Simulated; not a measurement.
# ZrNb: trial inputs, part 2 of 2

The task: vary one input for ZrNb at random, run each variation, and where one fails, undo its changes one group at a time.

DFT PBE, scalar-relativistic, plane waves, PAW for the reference; the trials change it, as their inputs show. Earlier steps stand in the parts before.

These settings were drawn at random to show what each does; none of the numbers is a converged property of the crystal.

The input of step 2, to which the differences refer:

```yaml
crystal:
  lattice:
    - [1.720188, -2.439556, 0.0]
    - [1.720188, 2.439556, 0.0]
    - [0.0, 0.0, 4.869488]
  atoms:
    - { symbol: Zr, position: [0.5, 0.5, 0.5] }
    - { symbol: Nb, position: [0.0, 0.0, 0.0] }
basis:
  ecutwfc: 420
kpoints:
  mp_grid: { grid: [6, 6, 4] }
hamiltonian:
  xc: pbe
scf:
  occupations: { method: gaussian, width: 0.1 }
output:
  forces: true
  stress: true
  eigenvalues: true
```

## Step 9: Trial 4

Edit input.yaml of step 2 so:

```diff
@@ -9,7 +9,7 @@
 basis:
-  ecutwfc: 420
+  ecutwfc: 350
 kpoints:
-  mp_grid: { grid: [6, 6, 4] }
+  mp_grid: { grid: [5, 3, 5] }
 hamiltonian:
-  xc: pbe
+  xc: r2scan
 scf:
```

Command:

```bash
$ dft run input.yaml --threads 1 --pin off --max-ram 1331MiB --backend cpu --events-out ev --progress --plain --runs-dir out
```

Output (excerpt; [...] marks lines left out):

```text
Warning: basis.ecutwfc = 350 eV is below the records' recommended 500 eV, and the density's cutoff is lower with it unless basis.ecutrho_ratio is high enough to keep the records' density cutoff: compare with a run at a higher cutoff
Warning: crystal.symmetry: narrowed to the stabiliser of the k-point mesh — unitary ops 8 → 4; excluded 4 operations that carry a point of the 5×3×5 mesh (shift [0, 0, 0]) off the mesh (the run samples exactly the mesh kpoints.mp_grid names, as under crystal.symmetry.detect: false, and [...]
Warning: RAYON_NUM_THREADS=1 ignored (pool sized by the plan → 1); use --threads N
[...]
Pseudopotentials: kind: paw
Pseudopotential: Zr, paw, valence charge 12, recommended cutoff 500 eV (meta_gga), Zr.paw
Pseudopotential: Nb, paw, valence charge 13, recommended cutoff 500 eV (meta_gga), Nb.paw
Functional definition: r2SCAN
[...]
Crystal: 2 atoms, lattice volume = 40.870 Å³
Basis set: ecut = 350 eV, 633 PW (Γ), exchange–correlation on 80×80×120 points (64 copies of the dense FFT grid, shifted against one another)
Bands: 17, of which v1, the nominal top of the filled ones, is band 13 counted from 1 (12 counted from 0)
Symmetry: 4 space group operations
k-points: 24 of 75
[...]
SCF iter   1: F=—  HF=-8758.461688 eV  |F-HF|=—  |Δ(HF+E_count)|=         —  Δρ=9.93e-3  dr2=6.32e-2  dr2_τ=1.54e-2  ethr=1.77e-3  ⟨swp⟩=5.0  Hψ=1709  notcnv=0
[...]
SCF iter  11: F=-8758.491632 eV  HF=-8758.491632 eV  |F-HF|=3.27e-11  |Δ(HF+E_count)|=   9.02e-9  Δρ=3.75e-7  dr2=8.32e-11  dr2_τ=4.94e-12  ethr=4.00e-10  ⟨swp⟩=3.8  Hψ=1175  notcnv=0
[...]
SCF converged after 11 iterations
Free energy (F): -8758.491632 eV
[...]
E sigma→0 (E₀):  -8758.484985 eV
Entropy (-TS):   -0.013293 eV (-6.647 meV/atom)
Fermi energy:    15.660557 eV
[...]
--- Forces (eV/Å), atoms counted from 1 ---
  atom   1  Zr     0.00000000     0.00000000     0.00000000
  atom   2  Nb     0.00000000     0.00000000     0.00000000
[...]
--- Stress (GPa, compression-positive) ---
       -4.935856      -1.207056       0.000000
       -1.207056      -5.265081       0.000000
        0.000000       0.000000      -2.151990
  P = ⅓ Tr σ = -4.1176 GPa (-41.176 kbar)
--- Band table (eV; the first three rows and the last of 24) ---
  k-point 0: bands = ["-40.5207", "-34.2352", "-16.0021", "-15.5617", "-15.3843", "-11.4938", "-11.1605", "-11.0005", "9.6837", "12.2830", "14.4850", "16.4628", "16.5032", "16.6422", "17.5605", "18.8655", "18.9336"]
[...]
```

It took 4.8 s on 1 thread of an x86-64 CPU, shared host; peak memory 0.36 GiB.

The run converges in 11 SCF iterations on 24 irreducible k-points: pressure -4.12 GPa, no gap on the mesh. It warns that the cutoff lies under the recommended one; that the mesh lowers the symmetry.

## Step 10: Trial 5

Edit input.yaml of step 2 so:

```diff
@@ -6,3 +6,3 @@
   atoms:
-    - { symbol: Zr, position: [0.5, 0.5, 0.5] }
+    - { symbol: Xx, position: [0.5, 0.5, 0.5] }
     - { symbol: Nb, position: [0.0, 0.0, 0.0] }
@@ -16,2 +16,5 @@
   occupations: { method: gaussian, width: 0.1 }
+  mixing: { ndim: 20, globalisation: backtrack }
+  initial_density: { chi_scale: 0, normalization: atom }
+  max_iter: 79
 output:
```

Command:

```bash
$ dft run input.yaml --threads 1 --pin off --max-ram 1331MiB --backend cpu --events-out ev --progress --plain --runs-dir out
```

Output:

```text
Error: YAML parse error: error: line 7 column 17: `Xx` is not an element symbol (H … Og, case-exact)
 --> <input>:7:17
  |
5 |     - [0.0, 0.0, 4.869488]
6 |   atoms:
7 |     - { symbol: Xx, position: [0.5, 0.5, 0.5] }
  |                 ^ `Xx` is not an element symbol (H … Og, case-exact)
8 |     - { symbol: Nb, position: [0.0, 0.0, 0.0] }
9 | basis:
  |
```

Run time: 0.03 s. Hardware: 1 thread, shared host; peak memory 0.05 GiB.

The program refuses the input.

## Step 11: Trial 5, with the structure set back

Edit input.yaml of step 10 so:

```diff
@@ -6,3 +6,3 @@
   atoms:
-    - { symbol: Xx, position: [0.5, 0.5, 0.5] }
+    - { symbol: Zr, position: [0.5, 0.5, 0.5] }
     - { symbol: Nb, position: [0.0, 0.0, 0.0] }
```

Command:

```bash
$ dft run input.yaml --threads 1 --pin off --max-ram 1331MiB --backend cpu --events-out ev --progress --plain --runs-dir out
```

Output (excerpt; [...] marks lines left out):

```text
Warning: RAYON_NUM_THREADS=1 ignored (pool sized by the plan → 1); use --threads N
[...]
Pseudopotentials: kind: paw
Pseudopotential: Zr, paw, valence charge 12, recommended cutoff 420 eV (normal), Zr.paw
Pseudopotential: Nb, paw, valence charge 13, recommended cutoff 420 eV (normal), Nb.paw
Functional definition: PBE
[...]
Crystal: 2 atoms, lattice volume = 40.870 Å³
Basis set: ecut = 420 eV, 773 PW (Γ), exchange–correlation on 40×40×72 points (8 copies of the dense FFT grid, shifted against one another)
Bands: 17, of which v1, the nominal top of the filled ones, is band 13 counted from 1 (12 counted from 0)
Symmetry: 8 space group operations
Space group: Cmmm (ITA 65), of the structure as read, at distance tolerance 3.4e-5 Å
k-points: 39 of 144
[...]
SCF iter   1: F=—  HF=-8737.380710 eV  |F-HF|=—  |Δ(HF+E_count)|=         —  Δρ=9.71e-2  dr2=1.21e1  ethr=3.10e-3  ⟨swp⟩=5.5  Hψ=2815  notcnv=0
[...]
SCF converged after 9 iterations
Stability not checked: this state was not tested for a lower state beside it, because the mixer in use, unlike msr1, does not test its closes by its own steps (another_mixer; see scf.mixing.algorithm and scf.lower_state_search)
Free energy (F): -8735.847948 eV
[...]
E sigma→0 (E₀):  -8735.833640 eV
Entropy (-TS):   -0.028616 eV (-14.308 meV/atom)
Fermi energy:    15.668228 eV
[...]
--- Forces (eV/Å), atoms counted from 1 ---
  atom   1  Zr    -0.00000000     0.00000000     0.00000000
  atom   2  Nb    -0.00000000     0.00000000     0.00000000
[...]
--- Stress (GPa, compression-positive) ---
       -1.084673       0.000000       0.000000
        0.000000      -2.176719       0.000000
        0.000000       0.000000      -1.869531
  P = ⅓ Tr σ = -1.7103 GPa (-17.103 kbar)
--- Band table (eV; the first three rows and the last of 39) ---
  k-point 0: bands = ["-38.7276", "-32.5151", "-14.9018", "-14.5188", "-14.3423", "-10.5097", "-10.1341", "-9.9663", "10.0363", "12.4366", "14.4793", "16.3545", "16.3840", "16.4953", "17.6293", "18.5738", "18.6706"]
[...]
```

Run time: 5.7 s. Hardware: 1 thread of an x86-64 CPU, shared host; peak memory 0.33 GiB.

The run converges in 9 SCF iterations on 39 irreducible k-points: the reference's energy to 0.01 meV per atom, pressure -1.71 GPa, no gap on the mesh.

## Step 12: Trial 6

Edit input.yaml of step 2 so:

```diff
@@ -9,7 +9,8 @@
 basis:
-  ecutwfc: 420
+  ecutwfc: 500
 kpoints:
-  mp_grid: { grid: [6, 6, 4] }
+  mp_grid: { grid: [2, 1, 2] }
+  band_path: { path: [[0, 0, 0], [0.5, 0, 0], [0.5, 0.5, 0.5]], npoints: 4 }
 hamiltonian:
-  xc: pbe
+  xc: r2scan
 scf:
```

Command:

```bash
$ dft run input.yaml --threads 1 --pin off --max-ram 1331MiB --backend cpu --events-out ev --progress --plain --runs-dir out
```

Output (excerpt; [...] marks lines left out):

```text
Warning: crystal.symmetry: narrowed to the stabiliser of the k-point mesh — unitary ops 8 → 4; excluded 4 operations that carry a point of the 2×1×2 mesh (shift [0, 0, 0]) off the mesh (the run samples exactly the mesh kpoints.mp_grid names, as under crystal.symmetry.detect: false, and [...]
Warning: RAYON_NUM_THREADS=1 ignored (pool sized by the plan → 1); use --threads N
[...]
Pseudopotentials: kind: paw
Pseudopotential: Zr, paw, valence charge 12, recommended cutoff 500 eV (meta_gga), Zr.paw
Pseudopotential: Nb, paw, valence charge 13, recommended cutoff 500 eV (meta_gga), Nb.paw
Functional definition: r2SCAN
[...]
Crystal: 2 atoms, lattice volume = 40.870 Å³
Basis set: ecut = 500 eV, 1043 PW (Γ), exchange–correlation on 96×96×144 points (64 copies of the dense FFT grid, shifted against one another)
Bands: 17, of which v1, the nominal top of the filled ones, is band 13 counted from 1 (12 counted from 0)
Symmetry: 4 space group operations
k-points: 4
[...]
SCF iter   1: F=—  HF=-8759.440825 eV  |F-HF|=—  |Δ(HF+E_count)|=         —  Δρ=7.04e-2  dr2=1.25e0  dr2_τ=8.57e-2  ethr=1.77e-3  ⟨swp⟩=5.0  Hψ=295  notcnv=0
[...]
SCF iter  12: F=-8759.820704 eV  HF=-8759.820704 eV  |F-HF|=3.31e-9  |Δ(HF+E_count)|=   9.36e-9  Δρ=3.77e-6  dr2=5.66e-9  dr2_τ=9.46e-10  ethr=4.00e-10  ⟨swp⟩=6.2  Hψ=266  notcnv=0
[...]
NSCF: frozen V_eff on 9 k-points
SCF converged after 12 iterations
Free energy (F): -8759.820704 eV
[...]
E sigma→0 (E₀):  -8759.810588 eV
Entropy (-TS):   -0.020231 eV (-10.116 meV/atom)
Fermi energy:    16.154767 eV
[...]
--- Forces (eV/Å), atoms counted from 1 ---
  atom   1  Zr     0.00000000     0.00000000     0.00000000
  atom   2  Nb     0.00000000     0.00000000     0.00000000
[...]
--- Stress (GPa, compression-positive) ---
       16.343541      -6.011645       0.000000
       -6.011784     -27.272390       0.000000
        0.000000       0.000000      40.869617
  P = ⅓ Tr σ = 9.9803 GPa (99.803 kbar)
--- Band table (eV) ---
  k-point 0: bands = ["-40.5082", "-33.6635", "-16.0504", "-15.6406", "-15.2119", "-11.1966", "-10.6372", "-10.1755", "9.7364", "12.2982", "14.3770", "16.5249", "16.5739", "16.8058", "17.6060", "18.9922", "19.0878"]
[...]
```

Run time: 6.3 s. Hardware: 1 thread of an x86-64 CPU, shared host; peak memory 0.39 GiB.

The run converges in 12 SCF iterations on 4 irreducible k-points: pressure 9.98 GPa, no gap on the mesh. It warns that the mesh lowers the symmetry.

## Step 13: Summary of the trials

What follows sums up all 2 parts.

| trial | keys drawn | first outcome | set back | last run, energy against the reference (per atom) | its CPU time |
| --- | --- | --- | --- | --- | --- |
| 1 | the charge, the outputs asked | converged | none | n/a | 3.8 s |
| 2 | the SCF limits, the k-points, the solver, the spin settings, the functional | refused | the solver | n/a | 3.1 s |
| 3 | the structure, the dispersion correction, the k-points, the mixing, the solver, the task, the functional | refused | the structure, the task | n/a | 2.3 s |
| 4 | the wavefunction cutoff, the k-points, the functional | converged | none | n/a | 4.8 s |
| 5 | the structure, the mixing | refused | the structure | 0.00 meV | 5.7 s |
| 6 | the k-points, the task, the functional | converged | none | n/a | 6.3 s |

Of the 6 drawn inputs in this table 3 converged at once. The first thing set back was most often the structure. Energies (at zero smearing) are compared only where functional, U, dispersion, potentials, charge, fields and number of atoms are the reference's. These settings were drawn at random to show what each does; none of the numbers is a converged property of the crystal.
